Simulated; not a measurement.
**AlH3: a relaxation**

Aim: relax the cell and atoms of AlH3.

Method: DFT PBE, scalar-relativistic, plane waves, PAW.

## 1. The system as given

The structure is trigonal, space group R-3c (No. 167). The conventional cell has a = 4.431 Å, b = 4.431 Å, c = 11.774 Å, α = 90.00°, β = 90.00°, γ = 120.00°. Around Al (site symmetry -3) lie 6 H at 1.71 Å. H (site symmetry 2) has 2 Al at 1.71 Å as nearest neighbours.

As a file:

```
CELL_PARAMETERS angstrom
2.21545 1.27909 3.92480
-2.21545 1.27909 3.92480
0.00000 -2.55818 3.92480
ATOMIC_POSITIONS crystal
Al 0.00000 0.00000 0.00000
Al 0.50000 0.50000 0.50000
H 0.87800 0.62200 0.25000
H 0.25000 0.87800 0.62200
H 0.62200 0.25000 0.87800
H 0.12200 0.37800 0.75000
H 0.75000 0.12200 0.37800
H 0.37800 0.75000 0.12200
```

Source of the structure: the Crystallography Open Database.

## 2. A first look at the start

Input file input.yaml:

```yaml
crystal:
  lattice:
    - [2.2154495753, 1.2790904087, 3.9248]
    - [-2.2154495753, 1.2790904087, 3.9248]
    - [0.0, -2.5581808173, 3.9248]
  atoms:
    - { symbol: Al, position: [0.0, 0.0, 0.0] }
    - { symbol: Al, position: [0.5, 0.5, 0.5] }
    - { symbol: H, position: [0.878, 0.622, 0.25] }
    - { symbol: H, position: [0.25, 0.878, 0.622] }
    - { symbol: H, position: [0.622, 0.25, 0.878] }
    - { symbol: H, position: [0.122, 0.378, 0.75] }
    - { symbol: H, position: [0.75, 0.122, 0.378] }
    - { symbol: H, position: [0.378, 0.75, 0.122] }
basis:
  ecutwfc: 420
kpoints:
  mp_grid: { grid: [6, 6, 6] }
hamiltonian:
  xc: pbe
scf:
  occupations: { method: gaussian, width: 0.1 }
output:
  forces: true
  stress: true
  eigenvalues: true
```

Started as:

```sh
dft run input.yaml --threads 4 --pin off --max-ram 9216MiB --backend cpu --events-out ev --progress --plain --runs-dir out
```

Output (excerpt; [...] marks lines left out):

```text
[...]
SCF converged after 6 iterations
Free energy (F): -1170.249877 eV
[...]
E sigma→0 (E₀):  -1170.249877 eV
Fermi energy:    2.337397 eV
[...]
--- Forces (eV/Å), atoms counted from 1 ---
  atom   1  Al    -0.00000000     0.00000000    -0.00000000
  atom   2  Al    -0.00000000     0.00000000     0.00000000
  atom   3  H      0.06231489     0.00000000    -0.00000000
  atom   4  H     -0.03115744     0.05396628    -0.00000000
  atom   5  H     -0.03115744    -0.05396628     0.00000000
  atom   6  H     -0.06231489    -0.00000000     0.00000000
  atom   7  H      0.03115744    -0.05396628     0.00000000
  atom   8  H      0.03115744     0.05396628    -0.00000000
[...]
--- Stress (GPa, compression-positive) ---
        2.137279       0.000000      -0.000000
        0.000000       2.137279      -0.000000
       -0.000000      -0.000000       1.781680
  P = ⅓ Tr σ = 2.0187 GPa (20.187 kbar)
--- Band table (eV; the first three rows and the last of 32) ---
  k-point 0: bands = ["-7.5631", "-1.2627", "-0.6029", "-0.6029", "1.0764", "1.0764", "3.5187", "7.1594", "7.2072", "7.2072", "8.2925", "8.2925", "8.4279"]
[...]
```

Run time: 0.71 s. Hardware: 4 threads of Intel Xeon Platinum 8259CL at 2.50GHz (Skylake/Cascade Lake), shared host; peak memory 0.46 GiB.

From the probe: pressure 2.0 GPa, largest force 0.06 eV/Å, gap on this mesh 2.37 eV.

## 3. Relaxing cell and atoms

Changes to input.yaml since step 2:

```diff
@@ -21,3 +21,3 @@
 scf:
-  occupations: { method: gaussian, width: 0.1 }
+  occupations: { method: gaussian, width: 0.02 }
 output:
@@ -26 +26,6 @@
   eigenvalues: true
+relax:
+  adjacent_minimum: "off"
+  f_tol: 0.005
+  max_steps: 80
+  cell: { stress_tol: 0.05 }
```

Started as:

```sh
dft run input.yaml --threads 4 --pin off --max-ram 9216MiB --backend cpu --events-out ev --progress --plain --runs-dir out
```

Output:

```text
Warning: RAYON_NUM_THREADS=4 ignored (pool sized by the plan → 4); use --threads N
Engine: dft, x86_64-unknown-linux-gnu
Pseudopotentials: kind: paw
Pseudopotential: Al, paw, valence charge 3, recommended cutoff 420 eV (normal), Al.paw
Pseudopotential: H, paw, valence charge 1, recommended cutoff 420 eV (normal), H.paw
Functional definition: PBE
  parameter kappa = 0.804
  parameter beta = 0.06672455060314922
  exchange = pbe_x(kappa = kappa, mu = beta*pi^2/3)
  correlation = pbe_c(beta = beta)
Crystal: 8 atoms, lattice volume = 66.732 Å³
Basis set: ecut = 420 eV, 1309 PW (Γ), exchange–correlation on 64×64×64 points (8 copies of the dense FFT grid, shifted against one another)
Bands: 14, of which v1, the nominal top of the filled ones, is band 6 counted from 1 (5 counted from 0)
Symmetry: 12 space group operations
Space group: R-3c (ITA 167), of the structure as read, at distance tolerance 4.1e-5 Å
k-points: 32 of 216
Non-local potential: Al, projectors of the file, l = 0: 2, l = 1: 2, l = 2: 1
Non-local potential: H, projectors of the file, l = 0: 2, l = 1: 1
PAW form: soft (Blöchl's): semilocal exchange-correlation on the pseudo side does not see the compensation charge
PAW one-centre angular grid: Al, 110 points (default); XC on 64 Gauss nodes
PAW one-centre angular grid: H, 110 points (default); XC on 64 Gauss nodes
Initial density: superposition of atomic densities (neutral atoms: chi_scale 0, normalization atom), corrected by the library's trained network
Initial wavefunctions: pseudopotential atomic-orbital guess
Functional: x = pbe(κ = 0.804, μ = 0.2195149727645171), c = pbe(β = 0.06672455060314922)
SCF iter   1: F=—  HF=-1170.248913 eV  |F-HF|=—  |Δ(HF+E_count)|=         —  Δρ=6.61e-4  dr2=9.47e-5  ethr=1.77e-3  ⟨swp⟩=6.0  Hψ=3007  notcnv=0
preconditioner: auto → none  [insulator: Δε(μ)=2.377 eV  Ē_g=11.415 eV  σ=0.020 eV  W_gap=1.00  n_scr=14 (ndim 8)  ℏωp=15.7 eV  f_vac=0.000  D(μ)=0.00/eV (n_scr^D=0)  ε∞_Penn≈2.9]
SCF iter   2: F=—  HF=-1170.249657 eV  |F-HF|=—  |Δ(HF+E_count)|=   7.44e-4  Δρ=3.49e-4  dr2=2.38e-5  ethr=7.89e-7  ⟨swp⟩=2.2  Hψ=943  notcnv=0  defer=40
SCF iter   3: F=—  HF=-1170.249875 eV  |F-HF|=—  |Δ(HF+E_count)|=   2.18e-4  Δρ=5.43e-5  dr2=1.21e-6  ethr=1.98e-7  ⟨swp⟩=2.0  Hψ=565  notcnv=0  defer=40
SCF iter   4: F=—  HF=-1170.249877 eV  |F-HF|=—  |Δ(HF+E_count)|=   1.96e-6  Δρ=1.91e-5  dr2=1.83e-7  ethr=1.01e-8  ⟨swp⟩=2.9  Hψ=577  notcnv=0  defer=40
iter 5 did not close the SCF: its close was put off for the readings that it lacked (scf_convergence_deferred on its scf_iter line)
SCF iter   5: F=-1170.249877 eV  HF=-1170.249877 eV  |F-HF|=1.03e-9  |Δ(HF+E_count)|=   1.95e-8  Δρ=2.77e-6  dr2=3.54e-9  ethr=1.52e-9  ⟨swp⟩=2.0  Hψ=565  notcnv=0  defer=40
SCF iter   6: F=-1170.249877 eV  HF=-1170.249877 eV  |F-HF|=5.46e-12  |Δ(HF+E_count)|=   1.40e-9  Δρ=2.69e-7  dr2=3.28e-11  ethr=2.95e-11  ⟨swp⟩=4.8  Hψ=1864  notcnv=0
SCF 1 converged in 6 iterations: F = -1170.249877 eV  dr2 = 3.28e-11
relax step   1: F+E_penalty+E_count = -1170.24987678 eV  Δ(F+E_penalty+E_count) = +0.000e0 eV  max|allowed force component| = 6.231e-2 eV/Å  Δτ_max = 0.0000 Å  P = +2.019 GPa  Ω = 66.732 Å³  (6 SCF iters, dr2 threshold 1.00e-7 eV, accepted)
Crystal: 8 atoms, lattice volume = 68.287 Å³
Basis set: ecut = 420 eV, 1321 PW (Γ), exchange–correlation on 64×64×64 points (8 copies of the dense FFT grid, shifted against one another)
Initial density: handed on by an earlier stage of this run
Initial wavefunctions: those handed on with the density
iter 1 solved again at ethr=2.91e-5 eV; its pass at ethr=3.10e-3 eV (dr2=3.50e-3 eV) is discarded
SCF iter   1: F=—  HF=-1170.259408 eV  |F-HF|=—  |Δ(HF+E_count)|=         —  Δρ=2.68e-3  dr2=3.65e-3  ethr=2.91e-5  ⟨swp⟩=1.9  Hψ=2876  notcnv=0
preconditioner: auto → none  [insulator: Δε(μ)=2.202 eV  Ē_g=11.271 eV  σ=0.020 eV  W_gap=1.00  n_scr=14 (ndim 8)  ℏωp=15.6 eV  f_vac=0.000  D(μ)=0.00/eV (n_scr^D=0)  ε∞_Penn≈2.9]
SCF iter   2: F=—  HF=-1170.258755 eV  |F-HF|=—  |Δ(HF+E_count)|=   6.53e-4  Δρ=1.05e-3  dr2=5.95e-4  ethr=2.91e-5  ⟨swp⟩=1.2  Hψ=453  notcnv=0
SCF iter   3: F=—  HF=-1170.258722 eV  |F-HF|=—  |Δ(HF+E_count)|=   3.27e-5  Δρ=7.75e-5  dr2=2.49e-6  ethr=4.96e-6  ⟨swp⟩=2.1  Hψ=642  notcnv=0
SCF iter   4: F=-1170.258726 eV  HF=-1170.258725 eV  |F-HF|=5.38e-8  |Δ(HF+E_count)|=   3.25e-6  Δρ=8.30e-6  dr2=2.07e-8  ethr=6.67e-9  ⟨swp⟩=5.9  Hψ=2336  notcnv=0
SCF 2 converged in 4 iterations: F = -1170.258726 eV  dr2 = 2.07e-8
relax step   2: F+E_penalty+E_count = -1170.25872551 eV  Δ(F+E_penalty+E_count) = -8.849e-3 eV  max|allowed force component| = 1.147e-2 eV/Å  Δτ_max = 0.0051 Å  P = +0.436 GPa  Ω = 68.287 Å³  energy of the carried Pulay correction = -2.112e-3 eV  (4 SCF iters, dr2 threshold 8.00e-7 eV, accepted)
Crystal: 8 atoms, lattice volume = 68.779 Å³
iter 1 solved again at ethr=2.88e-6 eV; its pass at ethr=3.10e-3 eV (dr2=3.46e-4 eV) is discarded
SCF iter   1: F=—  HF=-1170.258687 eV  |F-HF|=—  |Δ(HF+E_count)|=         —  Δρ=8.57e-4  dr2=3.60e-4  ethr=2.88e-6  ⟨swp⟩=2.1  Hψ=2639  notcnv=0
preconditioner: auto → none  [insulator: Δε(μ)=2.162 eV  Ē_g=11.235 eV  σ=0.020 eV  W_gap=1.00  n_scr=14 (ndim 8)  ℏωp=15.5 eV  f_vac=0.000  D(μ)=0.00/eV (n_scr^D=0)  ε∞_Penn≈2.9]
SCF iter   2: F=—  HF=-1170.258655 eV  |F-HF|=—  |Δ(HF+E_count)|=   3.14e-5  Δρ=3.37e-4  dr2=5.77e-5  ethr=2.88e-6  ⟨swp⟩=1.0  Hψ=448  notcnv=0
SCF iter   3: F=-1170.258652 eV  HF=-1170.258652 eV  |F-HF|=3.36e-7  |Δ(HF+E_count)|=   3.28e-6  Δρ=2.81e-5  dr2=3.34e-7  ethr=4.02e-9  ⟨swp⟩=4.0  Hψ=2370  notcnv=0
SCF 3 converged in 3 iterations: F = -1170.258652 eV  dr2 = 3.34e-7
relax step   3: F+E_penalty+E_count = -1170.25865226 eV  Δ(F+E_penalty+E_count) = +7.325e-5 eV  max|allowed force component| = 1.221e-4 eV/Å  Δτ_max = 0.0028 Å  P = +0.006 GPa  Ω = 68.779 Å³  energy of the carried Pulay correction = -2.769e-3 eV  (3 SCF iters, dr2 threshold 4.83e-7 eV, accepted)
Initial wavefunctions: pseudopotential atomic-orbital guess (no wavefunctions were taken with the density)
iter 1 solved again at ethr=4.96e-8 eV; its pass at ethr=3.10e-3 eV (dr2=5.95e-6 eV) is discarded
SCF iter   1: F=—  HF=-1170.261109 eV  |F-HF|=—  |Δ(HF+E_count)|=         —  Δρ=2.26e-4  dr2=1.70e-6  ethr=4.96e-8  ⟨swp⟩=3.1  Hψ=4257  notcnv=0
preconditioner: auto → none  [insulator: Δε(μ)=2.170 eV  Ē_g=11.237 eV  σ=0.020 eV  W_gap=1.00  n_scr=14 (ndim 8)  ℏωp=15.5 eV  f_vac=0.000  D(μ)=0.00/eV (n_scr^D=0)  ε∞_Penn≈2.9]
SCF iter   2: F=—  HF=-1170.261528 eV  |F-HF|=—  |Δ(HF+E_count)|=   4.19e-4  Δρ=1.13e-4  dr2=4.45e-7  ethr=1.41e-8  ⟨swp⟩=2.6  Hψ=644  notcnv=0
SCF iter   3: F=—  HF=-1170.261660 eV  |F-HF|=—  |Δ(HF+E_count)|=   1.31e-4  Δρ=1.67e-6  dr2=4.54e-10  ethr=3.71e-9  ⟨swp⟩=2.0  Hψ=640  notcnv=0
SCF iter   4: F=-1170.261660 eV  HF=-1170.261660 eV  |F-HF|=2.09e-9  |Δ(HF+E_count)|=   2.38e-9  Δρ=4.38e-7  dr2=1.98e-11  ethr=1.00e-12  ⟨swp⟩=4.5  Hψ=1195  notcnv=0
SCF 4 converged in 4 iterations: F = -1170.261660 eV  dr2 = 1.98e-11
relax step   4: F+E_penalty+E_count = -1170.26165956 eV  Δ(F+E_penalty+E_count) = -3.007e-3 eV  max|allowed force component| = 2.874e-4 eV/Å  Δτ_max = 0.0000 Å  P = +0.045 GPa  Ω = 68.779 Å³  stress off target by 6.80e-2 GPa  SCF on the basis re-selected at this cell (its energy is not comparable with the rows above)  (4 SCF iters)
basis re-selected at this cell: Δ(F+E_penalty+E_count) = -3.007e-3 eV, ΔP = +0.040 GPa vs the last step (what re-selecting the basis moved, of the pressure what is left beyond the Pulay correction that the steps carried, after the strain that the cell walked since its last selection, with what the two solves' SCF thresholds leave and, on support functions, any second-order correction that the steps lacked; it is no measure of the basis error at this ecutwfc). This SCF's stress stands 6.80e-2 GPa from its target on what of the cell is left free (relax.cell.stress_tol is 5.00e-2 GPa) and its largest allowed force component is 2.87e-4 eV/Å (relax.f_tol is 5.00e-3 eV/Å): not within both, so this SCF does not close the relaxation
Crystal: 8 atoms, lattice volume = 68.879 Å³
iter 1 solved again at ethr=6.13e-7 eV; its pass at ethr=3.10e-3 eV (dr2=7.36e-5 eV) is discarded
SCF iter   1: F=—  HF=-1170.261549 eV  |F-HF|=—  |Δ(HF+E_count)|=         —  Δρ=4.24e-4  dr2=7.44e-5  ethr=6.13e-7  ⟨swp⟩=2.0  Hψ=2638  notcnv=0
preconditioner: auto → none  [insulator: Δε(μ)=2.156 eV  Ē_g=11.233 eV  σ=0.020 eV  W_gap=1.00  n_scr=14 (ndim 8)  ℏωp=15.5 eV  f_vac=0.000  D(μ)=0.00/eV (n_scr^D=0)  ε∞_Penn≈2.9]
SCF iter   2: F=—  HF=-1170.261565 eV  |F-HF|=—  |Δ(HF+E_count)|=   1.61e-5  Δρ=1.88e-4  dr2=1.27e-5  ethr=6.13e-7  ⟨swp⟩=1.0  Hψ=448  notcnv=0
SCF iter   3: F=—  HF=-1170.261564 eV  |F-HF|=—  |Δ(HF+E_count)|=   8.01e-7  Δρ=1.59e-5  dr2=8.27e-8  ethr=1.05e-7  ⟨swp⟩=1.1  Hψ=457  notcnv=0
SCF iter   4: F=—  HF=-1170.261564 eV  |F-HF|=—  |Δ(HF+E_count)|=   5.28e-7  Δρ=1.01e-6  dr2=5.77e-10  ethr=9.64e-11  ⟨swp⟩=4.2  Hψ=1269  notcnv=0
SCF iter   5: F=-1170.261564 eV  HF=-1170.261564 eV  |F-HF|=5.23e-12  |Δ(HF+E_count)|=  3.31e-10  Δρ=8.41e-8  dr2=2.52e-12  ethr=4.80e-12  ⟨swp⟩=1.1  Hψ=1217  notcnv=0
SCF 5 converged in 5 iterations: F = -1170.261564 eV  dr2 = 2.52e-12
relax step   5: F+E_penalty+E_count = -1170.26156377 eV  Δ(F+E_penalty+E_count) = +9.580e-5 eV  max|allowed force component| = 2.599e-4 eV/Å  Δτ_max = 0.0026 Å  P = +0.029 GPa  Ω = 68.879 Å³  energy of the carried Pulay correction = -1.345e-4 eV  (5 SCF iters, dr2 threshold 1.16e-8 eV, accepted)
iter 1 solved again at ethr=4.02e-8 eV; its pass at ethr=3.10e-3 eV (dr2=4.82e-6 eV) is discarded
SCF iter   1: F=—  HF=-1170.261613 eV  |F-HF|=—  |Δ(HF+E_count)|=         —  Δρ=3.37e-6  dr2=7.70e-10  ethr=4.02e-8  ⟨swp⟩=3.1  Hψ=4267  notcnv=0
preconditioner: auto → none  [insulator: Δε(μ)=2.159 eV  Ē_g=11.233 eV  σ=0.020 eV  W_gap=1.00  n_scr=14 (ndim 8)  ℏωp=15.5 eV  f_vac=0.000  D(μ)=0.00/eV (n_scr^D=0)  ε∞_Penn≈2.9]
SCF iter   2: F=—  HF=-1170.261642 eV  |F-HF|=—  |Δ(HF+E_count)|=   2.85e-5  Δρ=1.72e-6  dr2=1.97e-10  ethr=6.41e-12  ⟨swp⟩=2.8  Hψ=722  notcnv=0
SCF iter   3: F=-1170.261642 eV  HF=-1170.261642 eV  |F-HF|=3.82e-11  |Δ(HF+E_count)|=   2.24e-9  Δρ=2.29e-7  dr2=6.29e-12  ethr=1.00e-12  ⟨swp⟩=4.5  Hψ=1319  notcnv=0
SCF 6 converged in 3 iterations: F = -1170.261642 eV  dr2 = 6.29e-12
relax step   6: F+E_penalty+E_count = -1170.26164168 eV  Δ(F+E_penalty+E_count) = -7.792e-5 eV  max|allowed force component| = 2.597e-4 eV/Å  Δτ_max = 0.0000 Å  P = +0.030 GPa  Ω = 68.879 Å³  stress off target by 3.68e-2 GPa  SCF on the basis re-selected at this cell (its energy is not comparable with the rows above)  (3 SCF iters)
basis re-selected at this cell: Δ(F+E_penalty+E_count) = -7.792e-5 eV, ΔP = +0.001 GPa vs the last step (what re-selecting the basis moved, of the pressure what is left beyond the Pulay correction that the steps carried, after the strain that the cell walked since its last selection, with what the two solves' SCF thresholds leave and, on support functions, any second-order correction that the steps lacked; it is no measure of the basis error at this ecutwfc). This SCF's stress stands 3.68e-2 GPa from its target on what of the cell is left free (relax.cell.stress_tol is 5.00e-2 GPa) and its largest allowed force component is 2.60e-4 eV/Å (relax.f_tol is 5.00e-3 eV/Å): within both
SCF converged after 3 iterations
Free energy (F): -1170.261642 eV
Harris-Foulkes:  -1170.261642 eV  (|F-HF|=3.82e-11)
Internal energy: -1170.261642 eV  (E = F + TS)
E sigma→0 (E₀):  -1170.261642 eV
Fermi energy:    2.049747 eV
--- Per-component energies (eV) ---
  E_band       = -26.044918
  E_kinetic    = 132.432492
  E_local      = -95.895945  (includes V_loc(G=0)·N_el)
  E_nonlocal   = 28.200631
  E_hartree    = 24.764012
  E_xc         = -134.564017
  E_vxc        = -129.101931  (∫ρ·V_xc dr)
  E_paw        = -937.773743  (= ΣΔE_a)
  E_vpaw       = -11.200074  (= ΣTr[D̂ρ^β])
  E_aug_tail   = -0.008115  (compensation charges beyond the density's cutoff)
  E_ewald      = -187.416958
  E_smearing   = -0.000000  (= −TS)
  E_closure    = -0.000000  (closes the sum)
  Σ components = -1170.261642   (vs F -1170.261642, Δ=0.00e0)
--- Forces (eV/Å), atoms counted from 1 ---
  atom   1  Al    -0.00000000     0.00000000     0.00000000
  atom   2  Al     0.00000000     0.00000000    -0.00000000
  atom   3  H      0.00025974     0.00000000    -0.00000000
  atom   4  H     -0.00012987     0.00022494    -0.00000000
  atom   5  H     -0.00012987    -0.00022494     0.00000000
  atom   6  H     -0.00025974    -0.00000000     0.00000000
  atom   7  H      0.00012987    -0.00022494     0.00000000
  atom   8  H      0.00012987     0.00022494    -0.00000000
  max |Σ_I F_I| component: 3.25e-19 eV/Å
--- Stress (GPa, compression-positive) ---
        0.036787       0.000000      -0.000000
        0.000000       0.036787      -0.000000
       -0.000000      -0.000000       0.016161
  P = ⅓ Tr σ = 0.0299 GPa (0.299 kbar)
--- Band table (eV; the first three rows and the last of 32) ---
  k-point 0: bands = ["-7.5939", "-1.3892", "-0.8342", "-0.8342", "0.8862", "0.8862", "3.1293", "6.9077", "6.9077", "6.9762", "8.0437", "8.0437", "8.0577", "10.3988"]
  k-point 1: bands = ["-7.3289", "-1.8977", "-1.2325", "-0.8754", "0.5548", "0.7008", "3.7722", "6.4884", "6.8090", "7.2567", "7.6625", "8.6881", "9.8986", "11.7911"]
  k-point 2: bands = ["-6.5447", "-3.6374", "-1.0009", "-0.8740", "-0.0751", "0.1725", "4.5025", "5.6015", "7.4605", "7.8897", "9.0823", "10.9552", "12.4169", "12.6422"]
  k-point 31: bands = ["-5.5223", "-5.5223", "-0.3055", "-0.3055", "-0.3055", "-0.3055", "5.7670", "5.7670", "9.3702", "9.3702", "9.3702", "9.3702", "10.8734", "10.8734"]
--- Relaxed structure (4 steps of the walk, 4 accepted, 2 SCFs on fresh bases) ---
  F+E_penalty+E_count = -1170.26164168 eV   max|allowed force component| = 2.597e-4 eV/Å   (the final SCF, on the basis selected at the relaxed cell)
  cell:  # Å, volume = 68.8794 Å³
    - [2.244229462744037, 1.2957064844553234, 3.9478852340925603]
    - [-2.244229462744037, 1.2957064844553234, 3.9478852340925603]
    - [5.288598947793411e-34, -2.591412968860353, 3.947885234109067]
  atoms:
    - { symbol: Al, position: [1.5512802507075812e-20, -5.789456712414914e-20, 4.238176461709832e-20] }
    - { symbol: Al, position: [0.5000000000000001, 0.5000000000000001, 0.5] }
    - { symbol: H, position: [0.8756346935266435, 0.6243653064733565, 0.25000000000000006] }
    - { symbol: H, position: [0.25, 0.8756346935266436, 0.6243653064733566] }
    - { symbol: H, position: [0.6243653064733565, 0.25, 0.8756346935266436] }
    - { symbol: H, position: [0.12436530647335636, 0.37563469352664336, 0.75] }
    - { symbol: H, position: [0.75, 0.12436530647335647, 0.3756346935266435] }
    - { symbol: H, position: [0.3756346935266436, 0.7500000000000001, 0.1243653064733567] }
```

Run time: 3.8 s. Hardware: 4 threads of Intel Xeon Platinum 8259CL at 2.50GHz (Skylake/Cascade Lake), shared host; peak memory 0.5 GiB.

The steps of the relaxation:

```csv
step,E - E(step 1) (eV/cell),largest force component (eV/Å),pressure (GPa),volume (Å³)
1,0.0000,0.0623,2.02,66.73
2,-0.0088,0.0115,0.44,68.29
3,-0.0088,0.0001,0.01,68.78
4,-0.0118,0.0003,0.05,68.78
5,-0.0117,0.0003,0.03,68.88
6,-0.0118,0.0003,0.03,68.88
```

Step 1 is the start. Steps 4, 6 each repeat the geometry before them on a plane-wave basis chosen anew, so the energy can jump there without any move.

Lengths and angles in the start's conventional setting:

|  | before | after | change |
| --- | --- | --- | --- |
| a (Å) | 4.431 | 4.488 | +1.3 % |
| b (Å) | 4.431 | 4.488 | +1.3 % |
| c (Å) | 11.774 | 11.844 | +0.6 % |
| volume (Å³/atom) | 8.34 | 8.61 | +3.2 % |
| shortest distance (Å) | 1.709 | 1.724 | +0.9 % |
| space group (0.01 Å) | R-3c | R-3c | same |

Forces and stress were held to the start's 12 operations: a distortion of lower symmetry was not tested.

## 4. Outcome

| quantity | value |
| --- | --- |
| relaxed cell (conventional) | a = 4.488 Å, b = 4.488 Å, c = 11.844 Å, α = 90.00°, β = 90.00°, γ = 120.00° |
| space group (0.01 Å) | R-3c (No. 167) |
| volume | 8.61 Å³/atom |
| formation energy (elements from runs with the same settings, not shown) | -0.00 eV/atom |
| gap on the mesh | 2.16 eV |

What this shows: The relaxed volume is 3.2 % larger than at the start. PBE usually gives cells somewhat too large.

These are semilocal Kohn-Sham gaps, which aren't the measured quantity. Such gaps usually fall short of the measured ones.
